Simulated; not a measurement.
# NaBi: elastic constants

Aim: for NaBi, relax to small forces and stress and get the elastic tensor.

Computed with an electronic-structure code (DFT PBEsol, scalar-relativistic, plane waves, PAW, unless a step's input says otherwise).

1 further run of the same task is left out (set aside as unsound or not needed).

**The experiment to reproduce.**

From “Superconducting properties and electronic structure of NaBi”, 2014, arxiv:1403.3869, for a bulk crystal of NaBi: debye temperature 140 K.

How close the calculation comes is told below.

**1. The starting structure**

It takes space group P4/mmm (No. 123, tetragonal). The conventional cell has a = 3.364 Å, b = 3.364 Å, c = 4.897 Å, α = 90.00°, β = 90.00°, γ = 90.00°. Na (site symmetry 4/mmm) is surrounded by 4 Na at 3.36 Å and 8 Bi at 3.41 Å. Bi (site symmetry 4/mmm) is surrounded by 4 Bi at 3.36 Å and 8 Na at 3.41 Å.

Coordinates:

```
CELL_PARAMETERS angstrom
3.36426 0.00000 0.00000
0.00000 3.36426 0.00000
0.00000 0.00000 4.89666
ATOMIC_POSITIONS crystal
Na 0.50000 0.50000 0.50000
Bi 0.00000 0.00000 0.00000
```

It goes back to an entry of the Materials Project, which need not be the stable form.

This cell was relaxed beforehand with the same method: volume 27.71 Å³/atom, gap on the mesh none (metal).

**2. A stricter relaxation, with the smearing for a metal**

Response functions are second derivatives at a minimum, so forces and stress are first brought close to zero on the mesh and occupations that the response runs use.

input.yaml reads:

```yaml
crystal:
  lattice:
    - [3.3642600913, 0.0, 0.0]
    - [0.0, 3.3642600913, 0.0]
    - [0.0, 0.0, 4.8966595683]
  atoms:
    - { symbol: Na, position: [0.5, 0.5, 0.5] }
    - { symbol: Bi, position: [0.0, 0.0, 0.0] }
basis:
  ecutwfc: 420
kpoints:
  mp_grid: { grid: [12, 12, 10] }
hamiltonian:
  xc: pbesol
scf:
  occupations: { method: fermi_dirac, width: 0.15 }
output:
  forces: true
  stress: true
  eigenvalues: true
relax:
  adjacent_minimum: "off"
  f_tol: 0.001
  max_steps: 60
  cell: { stress_tol: 0.01 }
```

The run is started by

```console
dft run input.yaml --threads 1 --pin off --max-ram 2560MiB --backend cpu --events-out ev --progress --plain --runs-dir out
```

The program printed:

```text
Warning: RAYON_NUM_THREADS=1 ignored (pool sized by the plan → 1); use --threads N
Engine: dft, aarch64-unknown-linux-gnu
Pseudopotentials: kind: paw
Pseudopotential: Na, paw, valence charge 9, recommended cutoff 420 eV (normal), Na.paw
Pseudopotential: Bi, paw, valence charge 15, recommended cutoff 420 eV (normal), Bi.paw
Functional definition: PBEsol
  exchange = pbesol_x
  correlation = pbesol_c
Crystal: 2 atoms, lattice volume = 55.422 Å³
Basis set: ecut = 420 eV, 1073 PW (Γ), exchange–correlation on 48×48×72 points (8 copies of the dense FFT grid, shifted against one another)
Bands: 16, of which v1, the nominal top of the filled ones, is band 12 counted from 1 (11 counted from 0)
Symmetry: 16 space group operations
Space group: P4/mmm (ITA 123), of the structure as read, at distance tolerance 3.8e-5 Å
k-points: 168 of 1440
Non-local potential: Na, projectors of the file, l = 0: 3, l = 1: 2, l = 2: 1
Non-local potential: Bi, projectors of the file, l = 0: 2, l = 1: 2, l = 2: 2, l = 3: 2
PAW form: soft (Blöchl's): semilocal exchange-correlation on the pseudo side does not see the compensation charge
PAW frozen core: Na, regenerated for the run's functional, and the local potential with it (the file was generated under x = pbe(κ = 0.804, μ = 0.2195149727645171), c = pbe(β = 0.06672455060314922))
PAW frozen core: Bi, regenerated for the run's functional, and the local potential with it (the file was generated under x = pbe(κ = 0.804, μ = 0.2195149727645171), c = pbe(β = 0.06672455060314922))
PAW one-centre angular grid: Na, 110 points (default); XC on 64 Gauss nodes
PAW one-centre angular grid: Bi, 590 points (default); XC on 64 Gauss nodes
Initial density: superposition of atomic densities (neutral atoms: chi_scale 0, normalization atom), corrected by the library's trained network
Initial wavefunctions: pseudopotential atomic-orbital guess
Functional: x = pbesol(κ = 0.804, μ = 0.12345679012345678), c = pbesol(β = 0.046)
SCF iter   1: F=—  HF=-13718.550254 eV  |F-HF|=—  |Δ(HF+E_count)|=         —  Δρ=4.12e-3  dr2=1.96e-2  ethr=1.77e-3  ⟨swp⟩=5.3  Hψ=12478  notcnv=0
preconditioner: auto → Kerker (q_TF=auto, 2.373 Å⁻¹)  [metal: Δε(μ)=0.063 eV  Ē_g=9.392 eV  σ=0.150 eV  W_gap=0.10  n_scr=14 (ndim 8)  ℏωp=12.2 eV  f_vac=0.000  D(μ)=0.75/eV (n_scr^D=2)]
SCF iter   2: F=—  HF=-13718.544966 eV  |F-HF|=—  |Δ(HF+E_count)|=   5.29e-3  Δρ=2.60e-3  dr2=9.93e-3  ethr=8.17e-5  ⟨swp⟩=1.0  Hψ=4032  notcnv=0
SCF iter   3: F=—  HF=-13718.541566 eV  |F-HF|=—  |Δ(HF+E_count)|=   3.40e-3  Δρ=8.46e-4  dr2=8.83e-4  ethr=4.14e-5  ⟨swp⟩=2.0  Hψ=3182  notcnv=0
SCF iter   4: F=—  HF=-13718.541339 eV  |F-HF|=—  |Δ(HF+E_count)|=   2.27e-4  Δρ=4.03e-4  dr2=2.09e-4  ethr=3.68e-6  ⟨swp⟩=2.2  Hψ=3898  notcnv=0
SCF iter   5: F=—  HF=-13718.541291 eV  |F-HF|=—  |Δ(HF+E_count)|=   4.79e-5  Δρ=1.23e-4  dr2=1.86e-5  ethr=8.72e-7  ⟨swp⟩=1.8  Hψ=2882  notcnv=0
SCF iter   6: F=—  HF=-13718.541260 eV  |F-HF|=—  |Δ(HF+E_count)|=   3.12e-5  Δρ=3.05e-5  dr2=8.69e-7  ethr=7.76e-8  ⟨swp⟩=2.0  Hψ=3069  notcnv=0
SCF iter   7: F=-13718.541260 eV  HF=-13718.541260 eV  |F-HF|=1.17e-8  |Δ(HF+E_count)|=   1.75e-8  Δρ=7.54e-6  dr2=4.91e-8  ethr=4.17e-10  ⟨swp⟩=4.4  Hψ=11634  notcnv=0
the search or the solves at the SCF's close seem to have found levels that the self-consistency loop had missed (the run counts 2). By its estimate they hold under 1e-12 electrons; where the run keeps them, the occupations were computed again with them
SCF 1 converged in 7 iterations: F = -13718.541260 eV  dr2 = 4.91e-8
relax step   1: F+E_penalty+E_count = -13718.54125998 eV  Δ(F+E_penalty+E_count) = +0.000e0 eV  max|allowed force component| = 3.106e-30 eV/Å  Δτ_max = 0.0000 Å  P = +0.187 GPa  Ω = 55.422 Å³  (7 SCF iters, dr2 threshold 1.00e-7 eV, accepted)
Crystal: 2 atoms, lattice volume = 55.673 Å³
Initial density: handed on by an earlier stage of this run
Initial wavefunctions: those handed on with the density
iter 1 solved again at ethr=3.05e-7 eV; its pass at ethr=3.10e-3 eV (dr2=7.31e-5 eV) is discarded
SCF iter   1: F=—  HF=-13718.541689 eV  |F-HF|=—  |Δ(HF+E_count)|=         —  Δρ=1.75e-4  dr2=2.20e-5  ethr=3.05e-7  ⟨swp⟩=3.0  Hψ=17406  notcnv=0
preconditioner: auto → Kerker (q_TF=auto, 2.371 Å⁻¹)  [metal: Δε(μ)=0.025 eV  Ē_g=9.345 eV  σ=0.150 eV  W_gap=0.04  n_scr=14 (ndim 8)  ℏωp=12.2 eV  f_vac=0.000  D(μ)=0.73/eV (n_scr^D=2)]
SCF iter   2: F=—  HF=-13718.541653 eV  |F-HF|=—  |Δ(HF+E_count)|=   3.57e-5  Δρ=1.06e-4  dr2=9.37e-6  ethr=9.15e-8  ⟨swp⟩=1.0  Hψ=2688  notcnv=0
SCF iter   3: F=—  HF=-13718.541650 eV  |F-HF|=—  |Δ(HF+E_count)|=   2.53e-6  Δρ=2.06e-5  dr2=4.65e-7  ethr=3.90e-8  ⟨swp⟩=2.0  Hψ=2993  notcnv=0
SCF iter   4: F=-13718.541650 eV  HF=-13718.541650 eV  |F-HF|=1.81e-8  |Δ(HF+E_count)|=   1.18e-7  Δρ=9.72e-6  dr2=7.46e-8  ethr=8.33e-10  ⟨swp⟩=6.2  Hψ=12703  notcnv=0
SCF 2 converged in 4 iterations: F = -13718.541650 eV  dr2 = 7.46e-8
relax step   2: F+E_penalty+E_count = -13718.54165019 eV  Δ(F+E_penalty+E_count) = -3.902e-4 eV  max|allowed force component| = 3.155e-30 eV/Å  Δτ_max = 0.0000 Å  P = +0.010 GPa  Ω = 55.673 Å³  energy of the carried Pulay correction = -2.586e-5 eV  (4 SCF iters, dr2 threshold 2.00e-7 eV, accepted)
Crystal: 2 atoms, lattice volume = 55.698 Å³
iter 1 solved again at ethr=2.43e-8 eV; its pass at ethr=3.10e-3 eV (dr2=5.84e-6 eV) is discarded
SCF iter   1: F=—  HF=-13718.541703 eV  |F-HF|=—  |Δ(HF+E_count)|=         —  Δρ=4.18e-5  dr2=1.04e-6  ethr=2.43e-8  ⟨swp⟩=3.1  Hψ=16988  notcnv=0
preconditioner: auto → Kerker (q_TF=auto, 2.371 Å⁻¹)  [metal: Δε(μ)=0.025 eV  Ē_g=9.342 eV  σ=0.150 eV  W_gap=0.04  n_scr=14 (ndim 8)  ℏωp=12.2 eV  f_vac=0.000  D(μ)=0.73/eV (n_scr^D=2)]
SCF iter   2: F=—  HF=-13718.541671 eV  |F-HF|=—  |Δ(HF+E_count)|=   3.21e-5  Δρ=2.63e-5  dr2=4.59e-7  ethr=4.31e-9  ⟨swp⟩=1.0  Hψ=2688  notcnv=0
SCF iter   3: F=—  HF=-13718.541671 eV  |F-HF|=—  |Δ(HF+E_count)|=   6.99e-8  Δρ=4.23e-6  dr2=1.02e-8  ethr=1.91e-9  ⟨swp⟩=2.0  Hψ=3165  notcnv=0
SCF iter   4: F=-13718.541671 eV  HF=-13718.541671 eV  |F-HF|=7.29e-10  |Δ(HF+E_count)|=   1.06e-9  Δρ=1.57e-6  dr2=1.15e-9  ethr=3.09e-11  ⟨swp⟩=5.4  Hψ=11313  notcnv=0
SCF 3 converged in 4 iterations: F = -13718.541671 eV  dr2 = 1.15e-9
relax step   3: F+E_penalty+E_count = -13718.54167080 eV  Δ(F+E_penalty+E_count) = -2.061e-5 eV  max|allowed force component| = 1.578e-29 eV/Å  Δτ_max = 0.0000 Å  P = -0.013 GPa  Ω = 55.698 Å³  energy of the carried Pulay correction = -2.851e-5 eV  (4 SCF iters, dr2 threshold 7.41e-9 eV, accepted)
Crystal: 2 atoms, lattice volume = 55.679 Å³
iter 1 solved again at ethr=1.91e-9 eV; its pass at ethr=3.10e-3 eV (dr2=4.58e-7 eV) is discarded
SCF iter   1: F=—  HF=-13718.541707 eV  |F-HF|=—  |Δ(HF+E_count)|=         —  Δρ=1.65e-5  dr2=2.91e-7  ethr=1.91e-9  ⟨swp⟩=3.0  Hψ=17153  notcnv=0
preconditioner: auto → Kerker (q_TF=auto, 2.371 Å⁻¹)  [metal: Δε(μ)=0.024 eV  Ē_g=9.343 eV  σ=0.150 eV  W_gap=0.04  n_scr=14 (ndim 8)  ℏωp=12.2 eV  f_vac=0.000  D(μ)=0.73/eV (n_scr^D=2)]
SCF iter   2: F=—  HF=-13718.541675 eV  |F-HF|=—  |Δ(HF+E_count)|=   3.19e-5  Δρ=1.00e-5  dr2=1.41e-7  ethr=1.21e-9  ⟨swp⟩=1.0  Hψ=2727  notcnv=0
SCF iter   3: F=—  HF=-13718.541675 eV  |F-HF|=—  |Δ(HF+E_count)|=   4.71e-8  Δρ=2.99e-6  dr2=1.87e-8  ethr=5.85e-10  ⟨swp⟩=2.0  Hψ=2988  notcnv=0
SCF iter   4: F=—  HF=-13718.541675 eV  |F-HF|=—  |Δ(HF+E_count)|=   6.80e-9  Δρ=1.47e-6  dr2=2.19e-9  ethr=7.79e-11  ⟨swp⟩=2.1  Hψ=4363  notcnv=0
SCF iter   5: F=-13718.541675 eV  HF=-13718.541675 eV  |F-HF|=1.07e-10  |Δ(HF+E_count)|=  6.44e-10  Δρ=4.40e-7  dr2=1.93e-10  ethr=7.57e-12  ⟨swp⟩=4.9  Hψ=8366  notcnv=0
SCF 4 converged in 5 iterations: F = -13718.541675 eV  dr2 = 1.93e-10
relax step   4: F+E_penalty+E_count = -13718.54167502 eV  Δ(F+E_penalty+E_count) = -4.226e-6 eV  max|allowed force component| = 1.027e-28 eV/Å  Δτ_max = 0.0000 Å  P = -0.005 GPa  Ω = 55.679 Å³  energy of the carried Pulay correction = -2.670e-5 eV  (5 SCF iters, dr2 threshold 1.82e-9 eV, accepted)
Initial wavefunctions: pseudopotential atomic-orbital guess (no wavefunctions were taken with the density)
iter 1 solved again at ethr=2.49e-7 eV; its pass at ethr=3.10e-3 eV (dr2=5.98e-5 eV) is discarded
SCF iter   1: F=—  HF=-13718.541718 eV  |F-HF|=—  |Δ(HF+E_count)|=         —  Δρ=1.39e-4  dr2=2.27e-7  ethr=2.49e-7  ⟨swp⟩=3.5  Hψ=20226  notcnv=0
preconditioner: auto → Kerker (q_TF=auto, 2.371 Å⁻¹)  [metal: Δε(μ)=0.024 eV  Ē_g=9.344 eV  σ=0.150 eV  W_gap=0.04  n_scr=14 (ndim 8)  ℏωp=12.2 eV  f_vac=0.000  D(μ)=0.73/eV (n_scr^D=2)]
SCF iter   2: F=—  HF=-13718.541700 eV  |F-HF|=—  |Δ(HF+E_count)|=   1.79e-5  Δρ=7.04e-5  dr2=5.84e-8  ethr=9.48e-10  ⟨swp⟩=2.0  Hψ=4683  notcnv=0
SCF iter   3: F=—  HF=-13718.541701 eV  |F-HF|=—  |Δ(HF+E_count)|=   1.30e-6  Δρ=5.68e-7  dr2=2.45e-10  ethr=2.43e-10  ⟨swp⟩=2.0  Hψ=4513  notcnv=0
SCF iter   4: F=—  HF=-13718.541701 eV  |F-HF|=—  |Δ(HF+E_count)|=  3.64e-11  Δρ=3.27e-7  dr2=1.19e-10  ethr=1.02e-12  ⟨swp⟩=2.5  Hψ=4770  notcnv=0
SCF iter   5: F=—  HF=-13718.541701 eV  |F-HF|=—  |Δ(HF+E_count)|=  3.82e-11  Δρ=1.11e-7  dr2=2.25e-11  ethr=4.96e-13 (applied; sched 1.00e-12)  ⟨swp⟩=2.6  Hψ=3962  notcnv=0
SCF iter   6: F=—  HF=-13718.541701 eV  |F-HF|=—  |Δ(HF+E_count)|=  7.28e-12  Δρ=4.90e-8  dr2=4.32e-12  ethr=9.39e-14 (applied; sched 1.00e-12)  ⟨swp⟩=2.1  Hψ=3449  notcnv=0
SCF iter   7: F=-13718.541701 eV  HF=-13718.541701 eV  |F-HF|=7.28e-12  |Δ(HF+E_count)|=  3.64e-12  Δρ=2.19e-8  dr2=3.21e-13  ethr=1.00e-12  ⟨swp⟩=3.7  Hψ=11838  notcnv=0
SCF 5 converged in 7 iterations: F = -13718.541701 eV  dr2 = 3.21e-13
relax step   5: F+E_penalty+E_count = -13718.54170128 eV  Δ(F+E_penalty+E_count) = -2.625e-5 eV  max|allowed force component| = 3.944e-29 eV/Å  Δτ_max = 0.0000 Å  P = -0.005 GPa  Ω = 55.679 Å³  stress off target by 6.21e-3 GPa  SCF on the basis re-selected at this cell (its energy is not comparable with the rows above)  (7 SCF iters)
basis re-selected at this cell: Δ(F+E_penalty+E_count) = -2.625e-5 eV, ΔP = -0.000 GPa vs the last step (what re-selecting the basis moved, of the pressure what is left beyond the Pulay correction that the steps carried, after the strain that the cell walked since its last selection, with what the two solves' SCF thresholds leave and, on support functions, any second-order correction that the steps lacked; it is no measure of the basis error at this ecutwfc). This SCF's stress stands 6.21e-3 GPa from its target on what of the cell is left free (relax.cell.stress_tol is 1.00e-2 GPa) and its largest allowed force component is 3.94e-29 eV/Å (relax.f_tol is 1.00e-3 eV/Å): within both
SCF converged after 7 iterations
Free energy (F): -13718.541701 eV
Harris-Foulkes:  -13718.541701 eV  (|F-HF|=7.28e-12)
Internal energy: -13718.487486 eV  (E = F + TS)
E sigma→0 (E₀):  -13718.514593 eV
Entropy (-TS):   -0.054216 eV (-27.108 meV/atom)
Fermi energy:    7.788967 eV
--- Per-component energies (eV) ---
  E_band       = -316.608984
  E_kinetic    = 424.299547
  E_local      = -2767.107713  (includes V_loc(G=0)·N_el)
  E_nonlocal   = 676.778601
  E_hartree    = 934.776666
  E_xc         = -188.602183
  E_vxc        = -193.810291  (∫ρ·V_xc dr)
  E_paw        = -10763.115771  (= ΣΔE_a)
  E_vpaw       = -326.321972  (= ΣTr[D̂ρ^β])
  E_aug_tail   = -0.000501  (compensation charges beyond the density's cutoff)
  E_ewald      = -2035.660578
  E_core_change = 0.144446  (= ΣΔE_core)
  E_smearing   = -0.054216  (= −TS)
  E_closure    = -0.000000  (closes the sum)
  Σ components = -13718.541701   (vs F -13718.541701, Δ=0.00e0)
--- Forces (eV/Å), atoms counted from 1 ---
  atom   1  Na     0.00000000     0.00000000     0.00000000
  atom   2  Bi    -0.00000000     0.00000000     0.00000000
  max |Σ_I F_I| component: 7.26e-29 eV/Å
--- Stress (GPa, compression-positive) ---
       -0.004829       0.000000       0.000000
        0.000000      -0.004829       0.000000
        0.000000       0.000000      -0.006208
  P = ⅓ Tr σ = -0.0053 GPa (-0.053 kbar)
--- Band table (eV; the first three rows and the last of 168) ---
  k-point 0: bands = ["-44.4130", "-16.4936", "-16.4824", "-16.4824", "-14.8430", "-14.6335", "-14.6227", "-14.5727", "-14.5727", "-4.2248", "5.7039", "8.1769", "10.8522", "10.8522", "14.1430", "14.6541"]
  k-point 1: bands = ["-44.4130", "-16.4939", "-16.4825", "-16.4825", "-14.8430", "-14.6331", "-14.6227", "-14.5726", "-14.5726", "-4.2083", "5.3151", "8.7324", "10.8672", "10.8672", "14.1786", "14.7050"]
  k-point 2: bands = ["-44.4130", "-16.4947", "-16.4827", "-16.4827", "-14.8429", "-14.6322", "-14.6227", "-14.5725", "-14.5725", "-4.1641", "4.6336", "9.9146", "10.9071", "10.9071", "14.2767", "14.8577"]
  k-point 167: bands = ["-44.4077", "-16.5317", "-16.5317", "-16.4839", "-14.7526", "-14.6316", "-14.6316", "-14.5286", "-14.5122", "-0.8852", "5.4070", "5.4070", "7.6431", "10.8114", "11.3750", "11.3750"]
--- Relaxed structure (4 steps of the walk, 4 accepted, 1 SCFs on fresh bases) ---
  F+E_penalty+E_count = -13718.54170128 eV   max|allowed force component| = 3.944e-29 eV/Å   (the final SCF, on the basis selected at the relaxed cell)
  cell:  # Å, volume = 55.6786 Å³
    - [3.3776717226986706, 0.0, 0.0]
    - [0.0, 3.3776717226986706, 0.0]
    - [0.0, 0.0, 4.880373805618149]
  atoms:
    - { symbol: Na, position: [0.49999999999999994, 0.49999999999999994, 0.49999999999999994] }
    - { symbol: Bi, position: [1.7889612910054355e-36, 1.118100806878397e-36, 0.0] }
```

Wall time 37 s (1 thread of Arm Neoverse V2, shared host); peak memory 0.49 GiB.

Relaxation path:

```csv
step,E - E(step 1) (eV/cell),largest force component (eV/Å),pressure (GPa),volume (Å³)
1,0.0000,0.0000,0.19,55.42
2,-0.0004,0.0000,0.01,55.67
3,-0.0004,0.0000,-0.01,55.70
4,-0.0004,0.0000,0.00,55.68
5,-0.0004,0.0000,-0.01,55.68
```

Step 1 is the start. Step 5 repeats the geometry before it on a plane-wave basis chosen anew for that cell, so its energy need not be comparable with the rows above.

|  | before | after | change |
| --- | --- | --- | --- |
| a (Å) | 3.364 | 3.378 | +0.4 % |
| b (Å) | 3.364 | 3.378 | +0.4 % |
| c (Å) | 4.897 | 4.880 | -0.3 % |
| volume (Å³/atom) | 27.71 | 27.84 | +0.5 % |
| shortest distance (Å) | 3.364 | 3.378 | +0.4 % |
| space group (0.01 Å) | P4/mmm | P4/mmm | same |

Forces and stress were held to the start's 16 operations: a distortion of lower symmetry was not tested.

(Part 1 of 2 ends here.)
